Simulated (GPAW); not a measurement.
Write an ASE script for GPAW 26.7.0 that does the following.

| Property | Result |
| --- | --- |
| Task | equation of state |
| Functional | r2SCAN |
| Potentials or basis | GPAW PAW data sets (gpaw-data 1.2.1) |
| Cutoff | 600 eV |
| Basis | pw |
| k mesh | 8 × 8 × 5 |
| Occupations | fermi-dirac, width 0.05 eV |
| Spin | no spin polarisation |
| Maxiter | 150 |
| Eos scales | [0.94, 0.96, 0.98, 1.0, 1.02, 1.04, 1.06] |

The system is Ti.

```
CELL_PARAMETERS angstrom
2.95000 0.00000 0.00000
-1.47500 2.55477 0.00000
0.00000 0.00000 4.68000
ATOMIC_POSITIONS crystal
Ti 0.66667 0.33333 0.75000
Ti 0.33333 0.66667 0.25000
```

One way to write it, as run:

run.py

```python
from ase import Atoms
from ase.eos import EquationOfState
from ase.io import Trajectory
from ase.units import GPa
from gpaw import GPAW, PW

atoms = Atoms(['Ti', 'Ti'],
              cell=[[2.95, 0.0, 0.0],
                    [-1.475, 2.5547749412, 0.0],
                    [0.0, 0.0, 4.68]],
              scaled_positions=[[0.6666666667, 0.3333333333, 0.75],
                                [0.3333333333, 0.6666666667, 0.25]],
              pbc=True)

traj = Trajectory('eos.traj', 'w')
volumes, energies = [], []
for x in [0.94, 0.96, 0.98, 1.0, 1.02, 1.04, 1.06]:
    a = atoms.copy()
    a.set_cell(atoms.cell * x**(1 / 3), scale_atoms=True)
    calc = GPAW(mode=PW(600),
                xc='MGGA_X_R2SCAN+MGGA_C_R2SCAN',
                kpts={'size': (8, 8, 5), 'gamma': True},
                occupations={'name': 'fermi-dirac', 'width': 0.05},
                nbands=24,
                convergence={'density': 1e-05, 'energy': 1e-05},
                maxiter=150,
                txt=f'eos-{x:.2f}.txt')
    a.calc = calc
    energies.append(a.get_potential_energy(force_consistent=True))
    volumes.append(a.get_volume())
    p = -a.get_stress()[:3].mean() / GPa
    calc.write(f'eos-{x:.2f}.gpw')
    traj.write(a)
    print(f'{x:.2f} {volumes[-1]:10.4f} A^3 {energies[-1]:14.6f} eV {p:9.3f} GPa', flush=True)

v0, e0, B = EquationOfState(volumes, energies, eos='birchmurnaghan').fit()
print(f'V0 = {v0:.4f} A^3, E0 = {e0:.6f} eV, B0 = {B / GPa:.2f} GPa')
```

Potentials or basis: GPAW PAW data sets (gpaw-data 1.2.1), pw.

Run with:

```console
$ OMP_NUM_THREADS=1 python run.py
```

It gave:

| Quantity | Value |
| --- | --- |
| Equilibrium volume | 17.38 Å³/atom (rough: see the caveat) |
| Bulk modulus at fixed shape and positions | 118 GPa (rough) |

Caveat: the cell was scaled at fixed shape and fractional positions, which overstates the stiffness of a crystal with free parameters, most of all of layers and chains; the PAW data sets were made with another functional, which shifts forces and pressure a little.

Run time: 6.8 min on 1 thread of Arm Neoverse V2, with other jobs on the host, peak memory 0.69 GiB.
